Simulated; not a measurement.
The cell is the one relaxed in the Materials Project (mp-1215), not relaxed further here; entries there can be hypothetical.

An input for Ti$_{2}$O and the output that it gave: DFT, PBEsol, all-electron LAPW, scalar-relativistic.

```yaml
crystal:
  lattice:
    - [2.9540793156, 0.0, 0.0]
    - [-1.4770396578, 2.5583077321, 0.0]
    - [0.0, 0.0, 4.82233863]
  atoms:
    - { symbol: Ti, position: [0.3333333333, 0.6666666667, 0.73005376] }
    - { symbol: Ti, position: [0.6666666667, 0.3333333333, 0.26994624] }
    - { symbol: O, position: [0.0, 0.0, 0.0] }
kpoints:
  mp_grid: { grid: [16, 16, 9] }
  band_path:
    path:
      - [0.0, 0.0, 0.0]
      - [0.5, 0.0, 0.0]
      - [0.3333333333, 0.3333333333, 0.0]
      - [0.0, 0.0, 0.0]
      - [0.0, 0.0, 0.5]
      - [0.5, 0.0, 0.5]
      - [0.3333333333, 0.3333333333, 0.5]
      - [0.0, 0.0, 0.5]
      - [0.5, 0.0, 0.5]
    npoints: 8
scf:
  occupations: { method: fermi_dirac, width: 0.05 }
hamiltonian:
  xc: pbesol
  pseudopotentials: { kind: all_electron, lapw: { basis_error: 0.001 } }
output:
  forces: true
  stress: true
  eigenvalues: true
  populations: true
  dos: { projected: true, de: 0.2, e_range: [-14, 8] }
```

What the program printed:

```
Ti: projections on atomic orbitals take those of the free atom 1s2 2s2 2p6 3s2 3p6 3d2 4s2, of charge +0.00 (hamiltonian.pseudopotentials.projection_atoms)
O: projections on atomic orbitals take those of the free atom 1s2 2s2 2p4, of charge +0.00 (hamiltonian.pseudopotentials.projection_atoms)
LAPW: plane waves up to 9.473 Å⁻¹, error target 1.0e-3 eV per atom; small_component_spin mean_spin; O in spheres of 0.991 Å, 8 of its electrons in bands, Dirac shells []; Ti in spheres of 1.155 Å, 18 of its electrons in bands, Dirac shells []
Engine: dft
Pseudopotentials: kind: all_electron
Pseudopotential: Ti, LAPW, valence charge 18, Koelling and Harmon's equation, gaussian nucleus
Pseudopotential: O, LAPW, valence charge 8, Koelling and Harmon's equation, gaussian nucleus
Functional definition: PBEsol
  exchange = pbesol_x
  correlation = pbesol_c
Crystal: 3 atoms, lattice volume = 36.445 Å³
Basis set: ecut = 341.88546241729335 eV, 549 PW (Γ), exchange–correlation at level 2
Bands: 27, of which v1, the nominal top of the filled ones, is band 22 counted from 1 (21 counted from 0)
Symmetry: 12 space group operations
Space group: P-3m1 (ITA 164), of the structure as read, at distance tolerance 3.3e-5 Å
k-points: 234 of 2304
Non-local potential: Ti, projectors of the file, none
Non-local potential: O, projectors of the file, none
Initial density: superposition of atomic densities (chi_scale 0.1, normalization cell, long waves kept (reshape's long-wave potential 0.19 eV rms))
Initial wavefunctions: plane waves of lowest kinetic energy (no species holds an atomic orbital)
Functional: x = pbesol(κ = 0.804, μ = 0.12345679012345678), c = pbesol(β = 0.046)
iter 1 solved again at ethr=5.41e-3 eV; its pass at ethr=1.00e-1 eV (dr2=2.38e0 eV) is discarded
SCF iter   1: F=—  HF=-48461.497495 eV  |F-HF|=—  |Δ(HF+E_count)|=         —  Δρ=7.75e-2  dr2=2.38e0  ethr=5.41e-3  ⟨swp⟩=2.0  Hψ=39877  notcnv=0
preconditioner: auto → Kerker (q_TF=auto, 2.815 Å⁻¹)  [metal: Δε(μ)=0.008 eV  Ē_g=9.382 eV  σ=0.050 eV  W_gap=0.04  n_scr=22 (ndim 8)  ℏωp=23.0 eV  f_vac=0.000  D(μ)=0.88/eV (n_scr^D=2)]
SCF iter   2: F=—  HF=-48460.477002 eV  |F-HF|=—  |Δ(HF+E_count)|=    1.02e0  Δρ=2.67e-2  dr2=8.87e-1  ethr=5.41e-3  ⟨swp⟩=3.0  Hψ=20427  notcnv=0
SCF iter   3: F=—  HF=-48460.225878 eV  |F-HF|=—  |Δ(HF+E_count)|=   2.51e-1  Δρ=2.69e-2  dr2=4.82e-1  ethr=2.02e-3  ⟨swp⟩=2.1  Hψ=20359  notcnv=0
SCF iter   4: F=—  HF=-48460.129523 eV  |F-HF|=—  |Δ(HF+E_count)|=         —  Δρ=8.21e-3  dr2=9.02e-2  ethr=1.09e-3  ⟨swp⟩=2.0  Hψ=19695  notcnv=0
the basis was enlarged: its passes take 79.7 KiB over the memory plan, 1 of 1 planned eigensolver slots
SCF iter   5: F=—  HF=-48460.107521 eV  |F-HF|=—  |Δ(HF+E_count)|=   2.20e-2  Δρ=4.14e-3  dr2=1.33e-2  ethr=2.05e-4  ⟨swp⟩=3.0  Hψ=21180  notcnv=0
iter 6 solved again at ethr=1.96e-6 eV; its pass at ethr=3.03e-5 eV (dr2=8.62e-4 eV) is discarded
SCF iter   6: F=—  HF=-48460.102976 eV  |F-HF|=—  |Δ(HF+E_count)|=   4.55e-3  Δρ=1.07e-3  dr2=8.56e-4  ethr=1.96e-6  ⟨swp⟩=2.0  Hψ=33548  notcnv=0
SCF iter   7: F=—  HF=-48460.102515 eV  |F-HF|=—  |Δ(HF+E_count)|=   4.61e-4  Δρ=4.44e-4  dr2=1.06e-4  ethr=1.94e-6  ⟨swp⟩=3.0  Hψ=20433  notcnv=0
SCF iter   8: F=—  HF=-48460.102454 eV  |F-HF|=—  |Δ(HF+E_count)|=   6.04e-5  Δρ=2.96e-4  dr2=5.28e-5  ethr=2.40e-7  ⟨swp⟩=2.0  Hψ=19731  notcnv=0
SCF iter   9: F=—  HF=-48460.102432 eV  |F-HF|=—  |Δ(HF+E_count)|=   2.18e-5  Δρ=1.15e-4  dr2=8.36e-6  ethr=1.20e-7  ⟨swp⟩=2.1  Hψ=19771  notcnv=0
iter 10 did not close the SCF: its close was put off for a basis of augmented plane waves that was refined there (scf_convergence_deferred on its scf_iter line)
SCF iter  10: F=-48460.102429 eV  HF=-48460.102429 eV  |F-HF|=7.57e-8  |Δ(HF+E_count)|=   3.17e-6  Δρ=1.42e-5  dr2=9.13e-8  ethr=1.90e-8  ⟨swp⟩=2.2  Hψ=19767  notcnv=0
SCF iter  11: F=—  HF=-48460.102459 eV  |F-HF|=—  |Δ(HF+E_count)|=         —  Δρ=5.04e-6  dr2=1.49e-8  ethr=2.07e-10  ⟨swp⟩=2.1  Hψ=19756  notcnv=0
the basis was enlarged: its passes take 132.5 KiB over the memory plan, 1 of 1 planned eigensolver slots
SCF iter  12: F=-48460.102459 eV  HF=-48460.102459 eV  |F-HF|=4.14e-9  |Δ(HF+E_count)|=   4.03e-9  Δρ=2.55e-6  dr2=4.49e-9  ethr=3.39e-11  ⟨swp⟩=2.1  Hψ=19753  notcnv=0
SCF 1 converged in 12 iterations: F = -48460.102459 eV  dr2 = 4.49e-9
NSCF: frozen V_eff on 65 k-points
SCF converged after 12 iterations
Free energy (F): -48460.102459 eV
Harris-Foulkes:  -48460.102459 eV  (|F-HF|=4.14e-9)
Internal energy: -48460.094256 eV  (E = F + TS)
E sigma→0 (E₀):  -48460.098357 eV
Entropy (-TS):   -0.008204 eV (-2.735 meV/atom)
Fermi energy:    15.574876 eV
--- Per-component energies (eV) ---
  E_band       = -6305.043478
  E_kinetic    = 48894.208321
  E_xc         = -2470.906305
  E_electrostatic = -94883.396271  (all electrons and nuclei)
  E_smearing   = -0.008204  (= −TS)
  E_closure    = 0.000000  (closes the sum)
  E_atoms      = -48434.729578  (free atoms, spherical and without spin; not in F)
  Σ components = -48460.102459   (vs F -48460.102459, Δ=0.00e0)
  Basis errors (estimates in eV, not in F): energy 3.1e-4 per atom: plane waves 2.7e-4 (1.5e-4 summed), levels above the bands 7.5e-16, relativity 2.9e-8, radial functions 3.9e-5, core shells 1.2e-6; eigenvalues (radial functions only) 1.0e-6; not estimated: angular momenta, meshes, grids; target (lapw.basis_error) 1.0e-3; muffin-tin radii O 0.991 Å, Ti 1.155 Å
--- Forces (eV/Å), atoms counted from 1 ---
  atom   1  Ti     0.00000000    -0.00000000     0.45306695
  atom   2  Ti    -0.00000000     0.00000000    -0.45306695
  atom   3  O     -0.00000000    -0.00000000     0.00000000
  max |Σ_I F_I| component: 5.26e-31 eV/Å
--- Stress (GPa, compression-positive) ---
       -3.913181       0.000000      -0.000000
       -0.000000      -3.913181       0.000000
       -0.000000      -0.000000      -6.337273
  P = ⅓ Tr σ = -4.7212 GPa (-47.212 kbar)
--- Band table (eV; the first three rows and the last of 234) ---
  k-point 0: bands = ["-491.0627", "-422.7080", "-422.7080", "-422.7006", "-422.7006", "-422.7006", "-422.7006", "-41.3823", "-41.2543", "-18.1447", "-17.4805", "-17.4805", "-17.4108", "-17.3941", "-17.3941", "-5.3823", "7.9583", "9.7075", "9.7075", "11.8237", "15.3577", "15.7512", "16.1099", "16.1099", "16.6260", "16.6260", "16.7651"]
  k-point 1: bands = ["-491.0627", "-422.7080", "-422.7080", "-422.7006", "-422.7006", "-422.7006", "-422.7006", "-41.3793", "-41.2574", "-18.1241", "-17.4790", "-17.4790", "-17.4338", "-17.3957", "-17.3957", "-5.3755", "7.9009", "9.6993", "9.6993", "11.9714", "15.1405", "15.9722", "16.0776", "16.0776", "16.5663", "16.5663", "16.9559"]
  k-point 2: bands = ["-491.0627", "-422.7080", "-422.7080", "-422.7006", "-422.7006", "-422.7006", "-422.7006", "-41.3708", "-41.2661", "-18.0648", "-17.4992", "-17.4748", "-17.4748", "-17.3999", "-17.3999", "-5.3582", "7.7660", "9.6789", "9.6789", "12.3696", "14.8097", "15.9482", "15.9482", "16.2950", "16.7237", "16.7237", "17.2084"]
  k-point 233: bands = ["-491.0627", "-422.7080", "-422.7080", "-422.7006", "-422.7006", "-422.7006", "-422.7006", "-41.2386", "-41.2338", "-17.9248", "-17.9205", "-17.8251", "-17.7734", "-17.5076", "-17.4975", "-4.8606", "7.9032", "8.1683", "8.7395", "14.1770", "14.7643", "14.7911", "16.6623", "16.7593", "17.1942", "18.2406", "18.3811"]
--- Löwdin populations: 3 sites ---
  site symbol       q [e]
     0     Ti     21.5196
     1     Ti     21.5196
     2      O      8.7200
  spilling = 0.004632 (of n_electrons = 52.000000)
```

The run behind this (3 atoms in its input) took 83 s of wall time on one thread (processor not recorded). The program was a development build.
